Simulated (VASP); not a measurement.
# TiSi (Cmmm) in VASP: notebook

One crystal, TiSi, is run at these levels: PBE; tasks: single point.

All numbers are computed with VASP 6.6.1; they aren't measurements. Logs are shortened: lines on timing, memory, paths and dates and some standing lists are left out, and cuts for length are marked.

### 1 The structure

Symmetry: Cmmm, No. 65, orthorhombic system. Conventional cell: a = 3.632 Å, b = 4.235 Å, c = 3.804 Å, α = 90.00°, β = 90.00°, γ = 90.00°. Around Ti (site symmetry mmm) lie 8 Si at 2.63 to 2.85 Å and 4 Ti at 2.79 Å. Around Si (site symmetry mmm) lie 8 Ti at 2.63 to 2.85 Å and 4 Si at 2.79 Å.

The cell comes from a database or a generator and needn't be the stable form of this composition.

### 2 Single point, PBE

File INCAR:

```
ADDGRID = F ; ALGO = Normal
EDIFF = 1E-6 ; ENCUT = 520
GGA = PE ; ISIF = 2
ISMEAR = -1 ; LASPH = T
LCHARG = F ; LREAL = F
LWAVE = F ; NELM = 100
PREC = Accurate ; SIGMA = 0.1
```

File KPOINTS:

```
k-points
0
Gamma
  17 17 13
```

File POSCAR:

```
TiSi
1.0
    1.8161780000     -2.1176240000      0.0000000000
    1.8161780000      2.1176240000      0.0000000000
    0.0000000000      0.0000000000      3.8039340000
Ti Si
1 1
Direct
    0.5000000000      0.5000000000      0.0000000000
    0.0000000000      0.0000000000      0.5000000000
```

Potentials or basis: VASP PAW PBE potentials, release 64 (Ti_sv, Si).

On the command line:

```console
cat potpaw_PBE.64/Ti_sv/POTCAR potpaw_PBE.64/Si/POTCAR > POTCAR
mpirun -np 1 vasp_std > vasp.out
```

OUTCAR:

```text
EDIFF = 1E-6
   ENCUT = 520
   GGA = PE
   ISIF = 2
   ISMEAR = -1
   LASPH = T
   LREAL = F
   NELM = 100
   PREC = Accurate

 Found    567 irreducible k-points:

 Following reciprocal coordinates:
            Coordinates               Weight
  0.000000  0.000000  0.000000      1.000000
  0.058824 -0.000000  0.000000      4.000000
  0.117647 -0.000000  0.000000      4.000000
  0.176471 -0.000000  0.000000      4.000000
  0.235294 -0.000000  0.000000      4.000000
  0.294118  0.000000  0.000000      4.000000
   k-points           NKPTS =    567   k-points in BZ     NKDIM =    567   number of bands    NBANDS=     12
   number of dos      NEDOS =    301   number of ions     NIONS =      2
   total plane-waves  NPLWV =  16128
   dimension x,y,z NGX =    24 NGY =   24 NGZ =   28
   dimension x,y,z NGXF=    48 NGYF=   48 NGZF=   56
   ions per type =               1   1
   NGX,Y,Z   is equivalent  to a cutoff of  14.30, 14.30, 12.24 a.u.
   NGXF,Y,Z  is equivalent  to a cutoff of  28.60, 28.60, 24.47 a.u.
 SYSTEM =  unknown system
   PREC   = accura    normal or accurate (medium, high low for compatibility)
   ISTART =      0    job   : 0-new  1-cont  2-samecut
   ICHARG =      2    charge: 1-file 2-atom 10-const
   ISPIN  =      1    spin polarized calculation?
   LNONCOLLINEAR =      F non collinear calculations
   LSORBIT =      F    spin-orbit coupling
   LASPH  =      T    aspherical Exc in radial PAW
   ENCUT  =  520.0 eV  38.22 Ry    6.18 a.u.   5.19  5.19  7.07*2*pi/ulx,y,z
   NELM   =    100;   NELMIN=  2; NELMDL= -5     # of ELM steps
   EDIFF  = 0.1E-05   stopping-criterion for ELM
   LREAL  =      F    real-space projection
[... 7 lines left out ...]
   TEBEG  =    0.0;   TEEND  =   0.0 temperature during run
   PSTRESS=    0.0 pullay stress
   NELECT =      16.0000    total number of electrons
   NUPDOWN=      -1.0000    fix difference up-down
   EMIN   =  10.00;   EMAX   =-10.00  energy-range for DOS
   EFERMI =   0.00;   METHOD = LEGACY
   ISMEAR =    -1;   SIGMA  =   0.10  broadening in eV -4-tet -1-fermi 0-gaus
   EFERMI_NEDOS =   21; number of points for ismear=-14 and -15
   IALGO  =     38    algorithm
   IMIX   =      4    mixing-type and parameters
     AMIX     =   0.40;   BMIX     =  1.00
     AMIX_MAG =   1.60;   BMIX_MAG =  1.00
  volume/ion in A,a.u.               =      14.63        98.73
  Fermi-wavevector in a.u.,A,eV,Ry     =   1.338725  2.529824 24.384157  1.792185
  Thomas-Fermi vector in A             =   2.467173
   LORBIT       =      0    0 simple, 1 ext, 2 COOP (PROOUT), +10 PAW based schemes
   GGA     = PE    functional components
[... 5 lines left out ...]
 non-spin polarized calculation
  energy-cutoff  :      520.00
  volume of cell :       29.26
 maximum number of plane-waves:       808
 NGX is ok and might be reduce to    24
   NGX = 11   NGY = 11   NGZ = 15

 number of electron      16.0000004 magnetization

 Free energy of the ion-electron system (eV)
  ---------------------------------------------------
  ext. energy  EPLUGINS =         0.00000000
  ---------------------------------------------------
  free energy    TOTEN  =       -14.33804936 eV

  energy without entropy =      -14.29760005  energy(sigma->0) =      -14.31782471

 E-fermi :  10.1234     XC(G=0): -11.7312

 val. band max:       10.1227628362   @ k =  -0.4118   0.3529   0.0000
 cond. band min:      10.1315873679   @ k =   0.4706   0.2941   0.0769
 fundamental gap:      0.0088245316
 Fermi energy:        10.1233612966

 k-point     1 :       0.0000    0.0000    0.0000
  band No.  band energies     occupation
      1     -46.5848      2.00000
      2     -22.9928      2.00000
      3     -22.5799      2.00000
      4     -22.4732      2.00000
      5      -1.6029      2.00000
      6       7.7258      2.00000
      7       8.4461      2.00000
      8       8.9950      1.99997
      9      11.7810      0.00000
     10      12.4573      0.00000
     11      13.0304      0.00000
     12      15.2870      0.00000

 k-point     2 :       0.0588   -0.0000    0.0000
  band No.  band energies     occupation
      1     -46.5825      2.00000
      2     -22.9904      2.00000
      3     -22.5891      2.00000
      4     -22.4820      2.00000
      5      -1.5333      2.00000
      6       7.7817      2.00000
      7       8.3969      2.00000
      8       8.9964      1.99997
      9      11.8470      0.00000
     10      12.4689      0.00000
     11      12.9432      0.00000
     12      14.8768      0.00000

 k-point     3 :       0.1176   -0.0000    0.0000
  band No.  band energies     occupation
      1     -46.5758      2.00000
      2     -22.9836      2.00000
      3     -22.6250      2.00000
      4     -22.4973      2.00000
      5      -1.3258      2.00000
      6       7.9344      2.00000
      7       8.2622      2.00000
      8       8.9642      1.99998
      9      12.0189      0.00000
     10      12.5212      0.00000
     11      12.7259      0.00000
     12      13.8548      0.00000

 k-point     4 :       0.1765   -0.0000    0.0000
  band No.  band energies     occupation
      1     -46.5656      2.00000
      2     -22.9732      2.00000
      3     -22.6952      2.00000
      4     -22.5041      2.00000
      5      -0.9839      2.00000
      6       8.0720      2.00000
      7       8.1144      2.00000
      8       8.7992      2.00000
      9      12.2027      0.00000
     10      12.4734      0.00000
     11      12.6896      0.00000
     12      12.9360      0.00000

 k-point     5 :       0.2353   -0.0000    0.0000
  band No.  band energies     occupation
      1     -46.5534      2.00000
      2     -22.9607      2.00000
      3     -22.7877      2.00000
      4     -22.5032      2.00000
      5      -0.5136      2.00000
      6       7.8592      2.00000
      7       7.9209      2.00000
      8       8.6814      2.00000
      9      12.2315      0.00000
     10      12.3052      0.00000
     11      12.5140      0.00000
     12      13.0481      0.00000

 k-point     6 :       0.2941    0.0000    0.0000
  band No.  band energies     occupation
      1     -46.5406      2.00000
      2     -22.9477      2.00000
      3     -22.8855      2.00000
      4     -22.4990      2.00000
      5       0.0774      2.00000
      6       7.0640      2.00000
      7       7.6532      2.00000
      8       8.8736      1.99999
      9      11.9831      0.00000
     10      12.3611      0.00000
     11      12.6730      0.00000
     12      13.5445      0.00000

 [... further k-points ...]
[... 5 lines left out ...]
  --------------------------------------------------------------------------------------
  -------------------------------------------------------------------------------------
  Total        0.0258296     -0.0642952      0.0582643      0.0000000      0.0000000      0.0000000
  in kB        1.4143515     -3.5206195      3.1903817      0.0000000      0.0000000      0.0000000
  external PRESSURE =       0.3613712 kB  Pullay stress =       0.0000000 kB

 VOLUME and BASIS-vectors are now :
 -----------------------------------------------------------------------------
  energy-cutoff  :      520.00
  volume of cell :       29.26
      direct lattice vectors                 reciprocal lattice vectors
     1.816178000 -2.117624000  0.000000000     0.275303412 -0.236113682  0.000000000
     1.816178000  2.117624000  0.000000000     0.275303412  0.236113682  0.000000000
     0.000000000  0.000000000  3.803934000     0.000000000  0.000000000  0.262885739

 POSITION                                       TOTAL-FORCE (eV/Angst)
 -----------------------------------------------------------------------------------
      1.81618      0.00000      0.00000         0.000000     -0.000000      0.000000
      0.00000      0.00000      1.90197        -0.000000      0.000000      0.000000
 -----------------------------------------------------------------------------------
    total drift:                               -0.000000     -0.000000     -0.000000

  FREE ENERGIE OF THE ION-ELECTRON SYSTEM (eV)
  ---------------------------------------------------
  free  energy   TOTEN  =       -14.3380493636 eV

  energy  without entropy=      -14.2976000490  energy(sigma->0) =      -14.31782471
```

It took 50 s on 1 thread of Intel Xeon 6975P-C (Granite Rapids), shared host; peak memory 0.33 GiB.

These settings aren't checked as converged: the numbers below hold their error.

Results:

| Item | Value |
| --- | --- |
| Free energy | -14.3380 eV |
| Pressure | 0.0 GPa |
| Band gap on the k mesh | none (metal or under the smearing width) |

### 3 Single point, PBE

INCAR is that of step 2.

KPOINTS is that of step 2.

File POSCAR:

```
TiSi
1.0
    1.8161780000     -2.1176240000      0.0000000000
    1.8161780000      2.1176240000      0.0000000000
    0.0000000000      0.0000000000      3.8039340000
Ti Si
1 1
Direct
    0.4834930000      0.4984350000      0.0139910000
   -0.0019200000      0.0131110000      0.5008130000
```

Potentials or basis: VASP PAW PBE potentials, release 64 (Ti_sv, Si).

On the command line:

```console
cat potpaw_PBE.64/Ti_sv/POTCAR potpaw_PBE.64/Si/POTCAR > POTCAR
mpirun -np 1 vasp_std > vasp.out
```

Wall time 2.8 min (1 thread of Intel Xeon 6975P-C (Granite Rapids), shared host); peak memory 0.78 GiB.

These settings aren't checked as converged: the numbers below hold their error.

What came out:

* Free energy: -14.3191 eV
* Pressure: 0.3 GPa
* Largest force: 0.525 eV/Å
* Band gap on the k mesh: none (metal or under the smearing width)

### 4 Single point, PBE

File INCAR:

```
ADDGRID = F ; ALGO = Normal
EDIFF = 1E-6 ; ENCUT = 460
GGA = PE ; ISIF = 2
ISMEAR = -1 ; LASPH = T
LCHARG = F ; LREAL = F
LWAVE = F ; NELM = 100
PREC = Accurate ; SIGMA = 0.15
```

File KPOINTS:

```
k-points
0
Gamma
  20 20 15
```

File POSCAR:

```
TiSi
1.0
    1.8161780000     -2.1176240000      0.0000000000
    1.8161780000      2.1176240000      0.0000000000
    0.0000000000      0.0000000000      3.8039340000
Ti Si
1 1
Direct
    0.5000000000      0.5000000000      0.0000000000
    0.0000000000      0.0000000000      0.5000000000
```

On the command line:

```console
cat potpaw_PBE.64/Ti_sv/POTCAR potpaw_PBE.64/Si/POTCAR > POTCAR
mpirun -np 1 vasp_std > vasp.out
```

Wall time 81 s (1 thread of Intel Xeon 6975P-C (Granite Rapids), shared host); peak memory 0.38 GiB.

These settings aren't checked as converged: the numbers below hold their error.

Results:

```yaml
Free_energy: -14.3629 eV
Pressure: 0.1 GPa
Band_gap_on_the_k_mesh: none (metal or under the smearing width)
```

### 5 The reference run

An earlier run on the cell as given: functional PBEsol; potentials or basis VASP PAW PBE potentials, release 64 (Ti_sv, Si); cutoff 520 eV; k mesh 10 × 10 × 7; occupations fermi-dirac, width 0.05 eV; no spin polarisation.

* Pressure: -4.3 GPa
* Band gap on the k mesh: none (metal or under the smearing width)
